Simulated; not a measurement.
**Na2MoO4: a single-point run**

Wanted: field gradients for Na2MoO4.

Program: an electronic-structure code. Level of theory: DFT, PBE, plane-wave PAW, default files, scalar-relativistic. These are calculated values, not measurements.

1 further run of the same task is left out (it didn't finish).

**Experimental background.**

Raman spectroscopy with 785 nm excitation, on powder at room temperature, gives five bands for the cubic spinel. The sample was crystallized from a solution of molybdenum metal in hydrogen peroxide and NaOH. The two highest bands are stretching modes of the $\mathrm{MoO_4}$ tetrahedra, the symmetric one at $888\ \mathrm{cm^{-1}}$ and the asymmetric one at $806\ \mathrm{cm^{-1}}$ [1]. The symmetric bending mode lies at $377\ \mathrm{cm^{-1}}$ and the asymmetric one at $300\ \mathrm{cm^{-1}}$, while a band at $113\ \mathrm{cm^{-1}}$ is assigned to a collective motion of the $\mathrm{MoO_4}$ units [1].

Five is also the number of Raman-active zone-centre modes that symmetry allows in a normal spinel, $A_{1g} + E_g + 3T_{2g}$. With the assignments above, the symmetric stretch corresponds to $A_{1g}$, the symmetric bend to $E_g$, and the other three bands to $T_{2g}$.

The thermochemical values come from reference works and are not offered as fine tests. The cubic phase is the stable one at room temperature, so they should belong to it. The standard enthalpy of formation from the elements is given as $-1468.12\ \mathrm{kJ\,mol^{-1}}$ [5] and as $-350.89\ \mathrm{kcal\,mol^{-1}}$ at 298 K [6], which is the same value in other units.

The standard entropy is listed as $159.70\ \mathrm{J\,K^{-1}\,mol^{-1}}$ [2] and as $38.17\ \mathrm{cal\,K^{-1}\,mol^{-1}}$ at 298.15 K [4], again one value in two units. Another compilation has $159.4\ \mathrm{J\,K^{-1}\,mol^{-1}}$ [3], lower by $0.3\ \mathrm{J\,K^{-1}\,mol^{-1}}$.

Sources

[1] "Preparation and Characterization of Isostructural Na2MoO4 and Na2WO4 and a Study of the Composition of Their Mixed System" (2023, doi:10.3390/molecules28186602)
[2] a printed reference work, on thermochemical data of inorganic sodium compounds
[3] a printed reference work, on thermodynamic data of molybdenum compounds
[4] a printed reference work, on thermochemical properties of sodium and strontium compounds
[5] a printed reference work, on thermochemical properties of inorganic sodium compounds
[6] a printed reference work, on thermochemical values of sodium, strontium, sulfur compounds

This is context; the session makes no direct comparison.

### Step 1. The system as given

The structure is cubic, space group Fd-3m (No. 227). The conventional cell has a = 9.031 Å, b = 9.031 Å, c = 9.031 Å, α = 90.00°, β = 90.00°, γ = 90.00°. Na (site symmetry -3m) has 6 O at 2.37 Å as nearest neighbours. Around Mo (site symmetry -43m) lie 4 O at 1.77 Å. O (site symmetry 3m) has 1 Mo at 1.77 Å and 3 Na at 2.37 Å as nearest neighbours.

Coordinates:

```cif
data_structure
_symmetry_space_group_name_H-M 'Fd-3m:1'
_symmetry_Int_Tables_number 227
_cell_length_a 9.0313
_cell_length_b 9.0313
_cell_length_c 9.0313
_cell_angle_alpha 90.000
_cell_angle_beta 90.000
_cell_angle_gamma 90.000
_cell_volume 736.63
loop_
_atom_site_label
_atom_site_type_symbol
_atom_site_symmetry_multiplicity
_atom_site_Wyckoff_symbol
_atom_site_fract_x
_atom_site_fract_y
_atom_site_fract_z
_atom_site_occupancy
Na1 Na 16 d 0.12500 0.62500 0.12500 1
Mo1 Mo 8 a 0.50000 0.00000 0.50000 1
O1 O 32 e 0.36330 0.36330 0.36330 1
```

### Step 2. The run

Input file input.yaml:

```yaml
crystal:
  lattice:
    - [0.0, 4.5156359413, 4.5156359413]
    - [4.5156359413, 0.0, 4.5156359413]
    - [4.5156359413, 4.5156359413, 0.0]
  atoms:
    - { symbol: Na, position: [0.125, 0.125, 0.125] }
    - { symbol: Na, position: [0.625, 0.125, 0.125] }
    - { symbol: Na, position: [0.125, 0.125, 0.625] }
    - { symbol: Na, position: [0.125, 0.625, 0.125] }
    - { symbol: Mo, position: [0.5, 0.5, 0.5] }
    - { symbol: Mo, position: [0.75, 0.75, 0.75] }
    - { symbol: O, position: [0.86330151, 0.86330151, 0.86330151] }
    - { symbol: O, position: [0.83990453, 0.38669849, 0.38669849] }
    - { symbol: O, position: [0.38669849, 0.38669849, 0.83990453] }
    - { symbol: O, position: [0.38669849, 0.83990453, 0.38669849] }
    - { symbol: O, position: [0.86330151, 0.86330151, 0.41009547] }
    - { symbol: O, position: [0.86330151, 0.41009547, 0.86330151] }
    - { symbol: O, position: [0.38669849, 0.38669849, 0.38669849] }
    - { symbol: O, position: [0.41009547, 0.86330151, 0.86330151] }
kpoints:
  mp_grid: { grid: [5, 5, 5] }
scf:
  occupations: { method: fermi_dirac, width: 0.02 }
  max_iter: 80
hamiltonian:
  xc: pbe
  pseudopotentials: { kind: paw }
output:
  forces: true
  stress: true
  populations: true
  efg:
    quadrupole_moments_barn: { Na: 0.104, Mo: -0.022, O: -0.02558 }
    contact_densities: true
basis:
  ecutrho_ratio: 1
```

Launch:

```console
dft run input.yaml --threads 1 --pin off --max-ram 2560MiB --backend cpu --events-out ev --progress --plain --runs-dir out
```

**Question.** How will this run end, and is anything wrong with its input?

The run converged and reported no error, with warnings (cutoff below recommended, gradients without spin orbit). Its log warns: «basis.ecutrho_ratio = 1 (ecutrho = 420 eV) is below the records' recommended 1680 eV»

Look at the input: basis.ecutrho_ratio is 1. The density cutoff must be at least four times the energy cutoff of the waves.

The test: delete basis.ecutrho_ratio (the default then holds).

Run times: of two timed runs behind this (inputs of 14 atoms), the shorter took 5.8 s of wall time and the longer 8.9 s, on one thread of Intel Xeon 6975P-C (Granite Rapids). The hosts were shared with other jobs. The program was a development build.
